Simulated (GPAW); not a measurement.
# TaSe2 (P-3m1) in GPAW: further runs, part 2 of 2

GPAW 26.7.0. Earlier steps stand in the parts before.

### 3 Single point, PBE

Input file run.py:

```python
from ase.dft.bandgap import bandgap
from ase.io import read, write
from ase.units import GPa
from gpaw import GPAW, PW

atoms = read('POSCAR')

calc = GPAW(mode=PW(400),
            xc='PBE',
            kpts={'size': (7, 7, 4), 'gamma': True},
            occupations={'name': 'fermi-dirac', 'width': 0.05},
            nbands=25,
            maxiter=120,
            txt='gpaw.txt')
atoms.calc = calc
energy = atoms.get_potential_energy()
forces = atoms.get_forces()
stress = atoms.get_stress()
calc.write('gs.gpw')
write('result.traj', atoms)
print(f'Energy: {energy:.6f} eV')
print('Forces (eV/A):')
print(forces.round(4))
print('Stress (GPa):', (stress / GPa).round(3))
print('Fermi level:', round(calc.get_fermi_level(), 4), 'eV')
print(f'Gap: {bandgap(calc)[0]:.4f} eV, direct: {bandgap(calc, direct=True)[0]:.4f} eV')
```

Input file POSCAR:

```
TaSe2
1.0
    3.5098476785      0.0000000000      0.0000000000
   -1.7549238393      3.0396172530      0.0000000000
    0.0000000000      0.0000000000      6.5995988500
Ta Se
1 2
Direct
    0.0000000000      0.0000000000      0.0000000000
    0.3333333333      0.6666666667      0.2466072700
    0.6666666667      0.3333333333      0.7533927300
```

Potentials or basis: GPAW PAW data sets (gpaw-data 1.2.1), pw.

Command:

```console
OMP_NUM_THREADS=1 python run.py
```

gpaw.txt:

```text
__  _  _
 | _ |_)|_||  |
 |__||  | ||/\| - 26.7.0

Input parameters:
  mode=PW(ecut=400.0),
  kpts=MonkhorstPack(size=(7, 7, 4), gamma=True),
  maxiter=120,
  nbands=25,
  occupations=Occupations(name='fermi-dirac', width=0.05),
  xc=XC(name='PBE')

Diagonalizing LCAO Hamiltonian
Converting LCAO to pw mode

            Se

         Se

       Ta

Atoms  # Å, Bohr magnetons
|   | symbol |         x |        y |        z |    initial magnetic moments |
|---|--------|-----------|----------|----------|-----------------------------|
| 0 |     Ta |  0.000000 | 0.000000 | 0.000000 | ( 0.0000,  0.0000,  0.0000) |
| 1 |     Se | -0.000000 | 2.026412 | 1.627509 | ( 0.0000,  0.0000,  0.0000) |
| 2 |     Se |  1.754924 | 1.013206 | 4.972090 | ( 0.0000,  0.0000,  0.0000) |

Unit cell  # Å
| periodic |         x |        y |        z |  lengths |     angles |
|----------|-----------|----------|----------|----------|------------|
|      yes |  3.509848 | 0.000000 | 0.000000 | 3.509848 |  90.000000 |
|      yes | -1.754924 | 3.039617 | 0.000000 | 3.509848 |  90.000000 |
|      yes |  0.000000 | 0.000000 | 6.599599 | 6.599599 | 120.000000 |

Number of symmetries: 12
Symmetry operations  # r_c * U_cc + t_c -> r_c
|    | kind |            matrix            |
|----|------|------------------------------|
|  0 |  σ   |  1, 1, 0,  0,-1, 0,  0, 0, 1 |
|  1 |  S6  |  1, 1, 0, -1, 0, 0,  0, 0,-1 |
|  2 |  E   |  1, 0, 0,  0, 1, 0,  0, 0, 1 |
|  3 |  C2  |  1, 0, 0, -1,-1, 0,  0, 0,-1 |
|  4 |  C2  |  0, 1, 0,  1, 0, 0,  0, 0,-1 |
|  5 |  C3  |  0, 1, 0, -1,-1, 0,  0, 0, 1 |
|  6 |  S6  |  0,-1, 0,  1, 1, 0,  0, 0,-1 |
|  7 |  σ   |  0,-1, 0, -1, 0, 0,  0, 0, 1 |
|  8 |  σ   | -1, 0, 0,  1, 1, 0,  0, 0, 1 |
|  9 |  i   | -1, 0, 0,  0,-1, 0,  0, 0,-1 |
| 10 |  C3  | -1,-1, 0,  1, 0, 0,  0, 0, 1 |
| 11 |  C2  | -1,-1, 0,  0, 1, 0,  0, 0,-1 |

BZ-sampling:
  Number of BZ points: 196
  Number of IBZ points: 28

  Monkhorst-Pack size: [7, 7, 4]
  Monkhorst-Pack shift: [0.0, 0.0, 0.125]

K-points  # in reciprocal-cell coordinates
|     |                                coordinates |     weight |
|-----|--------------------------------------------|------------|
|   0 | (  0.00000000,   0.00000000,   0.00000000) | 0.00510204 |
|   1 | (  0.00000000,   0.00000000,   0.25000000) | 0.01020408 |
|   2 | (  0.00000000,   0.00000000,   0.50000000) | 0.00510204 |
|   3 | (  0.14285714,   0.00000000,  -0.25000000) | 0.03061224 |
|   4 | (  0.14285714,   0.00000000,   0.00000000) | 0.03061224 |
|   5 | (  0.14285714,   0.00000000,   0.25000000) | 0.03061224 |
|   6 | (  0.14285714,   0.00000000,   0.50000000) | 0.03061224 |
|   7 | (  0.28571429,  -0.14285714,   0.00000000) | 0.03061224 |
|   8 | (  0.28571429,  -0.14285714,   0.25000000) | 0.06122449 |
|   9 | (  0.28571429,  -0.14285714,   0.50000000) | 0.03061224 |
| ... |                                            |            |
|  27 | (  0.42857143,   0.42857143,   0.50000000) | 0.03061224 |

Plane wave coefficients: 1305
Cutoff: 400.0 eV

[... 64 lines left out ...]
    |    s |        |       9.935 |    0.847 |
    |    p |        |      20.699 |    1.005 |
    |    d |        |       0.000 |    0.847 |

    Using partial waves for Se as LCAO basis

Reference energy: -556379.505662  # eV

eigensolver:
  PPCG
  Converge bands: occupied
  niter=2

density mixing:
  MSR1-Mixer
  Pratt-step length: 0.05
  Maximum mixing coefficient: 0.75
  Old densities: 10
  SVD Regularization: 0.005
  Good broyden scale: 1.0
  Trust region scale: 1.0
  Backstep threshold: 4.0
  History deletion threshold: 6.0
  Fourier metric: weight=20.0, sigma=0.015

occupation numbers:
  Fermi-Dirac:
    width: 0.0500  # eV

poisson solver:
  ecut: 3200.0  # eV

xc functional:
  name: PBE with 2 nearest neighbor stencil

convergence criteria:
- Maximum [total energy] change in last 3 cyles: 0.0005 eV / valence electron
- Maximum integral of absolute [dens]ity change: 0.0001 electrons / valence electron
- Maximum integral of absolute [eigenst]ate change: 4e-08 eV^2 / valence electron
maximum number of iterations: 120

SCF iterations
|iter     | |      energy | eigst |  dens |
|---------|-|-------------|-------|-------|
|iter:   1| |  -19.486694 | -0.08 |       |
|iter:   2| |  -19.412619 | -2.36 | -1.17 |
|iter:   3| |  -19.198797 | -1.98 | -1.22 |
|iter:   4| |  -19.182363 | -2.74 | -1.61 |
|iter:   5| |  -19.179993 | -3.65 | -1.95 |
|iter:   6| |  -19.178878c| -4.07 | -2.22 |
|iter:   7| |  -19.178916c| -5.48 | -3.14 |
|iter:   8| |  -19.178917c| -7.02 | -3.84 |
|iter:   9| |  -19.178918c| -8.04c| -4.38c|

Converged in 9 steps
Energy contributions relative to reference atoms: (reference = -556379.505662)

Energy contributions:
  Kinetic:          23.420580
  Coulomb:         -24.473225
  Zero:             -0.395126
  External:          0.000000
  Xc:              -17.718857
  Entropy:          -0.024578
  Spinorbit:         0.000000
  ----------------------------
  Free energy:     -19.191207
  Extrapolated:    -19.178918

dipole moment: (-6.298219, -10.908836, -23.685200)  # |e|*Ang

Fermi level: 7.158
Eigenvalues  # (at kpt = [0.000, 0.000, 0.000])
| band index |      eig [eV] | occ [0-2] |
|------------|---------------|-----------|
|          0 |       -61.588 |     2.000 |
|        ... |               |           |
|          5 |        -6.181 |     2.000 |
|          6 |         0.775 |     2.000 |
|          7 |         3.881 |     2.000 |
|          8 |         3.881 |     2.000 |
|          9 |         5.780 |     2.000 |
|         10 |         6.961 |     1.962 |
[... 8 lines left out ...]
|         19 |        16.227 |     0.000 |
|         20 |        16.227 |     0.000 |
|        ... |               |           |
|         24 |        20.329 |     0.000 |

No gap
No difference between direct/indirect transitions

Forces  # eV/Ang
|        x |        y |        z |
|----------|----------|----------|
|  0.00000 | -0.00000 |  0.00000 |  # Ta   0
|  0.00000 |  0.00000 |  0.33057 |  # Se   1
| -0.00000 | -0.00000 | -0.33057 |  # Se   2

Stress tensor  # eV/Ang^3
|         x |         y |         z |
|-----------|-----------|-----------|
| -0.004098 | -0.000000 |  0.000000 |
| -0.000000 | -0.004098 | -0.000000 |
|  0.000000 |  0.000000 | -0.014712 |

# Writing to gs.gpw (mode='')
```

Hardware: 1 thread of Arm Neoverse V1, shared host.

The run converged, but some of its settings lie outside the range that counts as converged, so its numbers aren't taken as properties of the crystal.

What came out:

```
Free energy            : -19.1912 eV
Pressure               : 1.2 GPa
Largest force          : 0.331 eV/Å
Band gap on the k mesh : none (metal or under the smearing width)
```

Caveat: the cutoff is short for stress and forces, so pressures can be off by a GPa or more; this functional lacks dispersion, which binds the layers, so the pressure and a relaxed spacing across them are unreliable.

### 4 Single point, PBE

run.py: that of step 3 with these lines changed.

```diff
@@ -1,3 +1,4 @@
+from ase import Atoms
 from ase.dft.bandgap import bandgap
-from ase.io import read, write
+from ase.io import write
 from ase.units import GPa
@@ -5,5 +6,12 @@
 
-atoms = read('POSCAR')
+atoms = Atoms(['Ta', 'Se', 'Se'],
+              cell=[[3.5098476785, 0.0, 0.0],
+                    [-1.7549238393, 3.039617253, 0.0],
+                    [0.0, 0.0, 6.59959885]],
+              scaled_positions=[[0.0, 0.0, 0.0],
+                                [0.3333333333, 0.6666666667, 0.24660727],
+                                [0.6666666667, 0.3333333333, 0.75339273]],
+              pbc=True)
 
-calc = GPAW(mode=PW(400),
+calc = GPAW(mode=PW(450),
             xc='PBE',
```

Potentials or basis: GPAW PAW data sets (gpaw-data 1.2.1), pw.

Command:

```console
OMP_NUM_THREADS=1 python run.py
```

gpaw.txt:

```text
__  _  _
 | _ |_)|_||  |
 |__||  | ||/\| - 26.7.0

Input parameters:
  mode=PW(ecut=450.00000000000006),
  kpts=MonkhorstPack(size=(7, 7, 4), gamma=True),
  maxiter=120,
  nbands=25,
  occupations=Occupations(name='fermi-dirac', width=0.05),
  xc=XC(name='PBE')

Diagonalizing LCAO Hamiltonian
Converting LCAO to pw mode

            Se

         Se

       Ta

Atoms  # Å, Bohr magnetons
|   | symbol |         x |        y |        z |    initial magnetic moments |
|---|--------|-----------|----------|----------|-----------------------------|
| 0 |     Ta |  0.000000 | 0.000000 | 0.000000 | ( 0.0000,  0.0000,  0.0000) |
| 1 |     Se | -0.000000 | 2.026412 | 1.627509 | ( 0.0000,  0.0000,  0.0000) |
| 2 |     Se |  1.754924 | 1.013206 | 4.972090 | ( 0.0000,  0.0000,  0.0000) |

Unit cell  # Å
| periodic |         x |        y |        z |  lengths |     angles |
|----------|-----------|----------|----------|----------|------------|
[... 167 lines left out ...]

Energy contributions:
  Kinetic:          23.296040
  Coulomb:         -24.430389
  Zero:             -0.329634
  External:          0.000000
  Xc:              -17.717842
  Entropy:          -0.024575
  Spinorbit:         0.000000
  ----------------------------
  Free energy:     -19.206400
  Extrapolated:    -19.194112

dipole moment: (-6.298391, -10.909133, -23.685845)  # |e|*Ang

Fermi level: 7.158
Eigenvalues  # (at kpt = [0.000, 0.000, 0.000])
| band index |      eig [eV] | occ [0-2] |
|------------|---------------|-----------|
|          0 |       -61.588 |     2.000 |
|        ... |               |           |
|          5 |        -6.183 |     2.000 |
|          6 |         0.775 |     2.000 |
|          7 |         3.881 |     2.000 |
|          8 |         3.881 |     2.000 |
|          9 |         5.781 |     2.000 |
|         10 |         6.961 |     1.962 |
[... 8 lines left out ...]
|         19 |        16.227 |     0.000 |
|         20 |        16.227 |     0.000 |
|        ... |               |           |
|         24 |        20.329 |     0.000 |

No gap
No difference between direct/indirect transitions

Forces  # eV/Ang
|        x |        y |        z |
|----------|----------|----------|
|  0.00000 |  0.00000 |  0.00000 |  # Ta   0
|  0.00000 |  0.00000 |  0.33044 |  # Se   1
| -0.00000 | -0.00000 | -0.33044 |  # Se   2

Stress tensor  # eV/Ang^3
|         x |         y |         z |
|-----------|-----------|-----------|
| -0.004656 | -0.000000 |  0.000000 |
| -0.000000 | -0.004656 |  0.000000 |
|  0.000000 |  0.000000 | -0.015293 |

# Writing to gs.gpw (mode='')
```

Results:

- Free energy: -19.2064 eV
- Pressure: 1.3 GPa
- Largest force: 0.330 eV/Å
- Band gap on the k mesh: none (metal or under the smearing width)

Forces in eV/Å, atoms in the order of the input:
```
Ta   0.000  0.000  0.000
Se   0.000  0.000  0.330
Se   0.000  0.000 -0.330
```

Stress tensor (GPa, compression positive):
```
0.75 0.00 0.00
0.00 0.75 0.00
0.00 0.00 2.45
```

Caveat: the cutoff is short for stress and forces, so pressures can be off by a GPa or more; this functional lacks dispersion, which binds the layers, so the pressure and a relaxed spacing across them are unreliable. Spin-orbit coupling is left out, which matters for the levels of Ta.
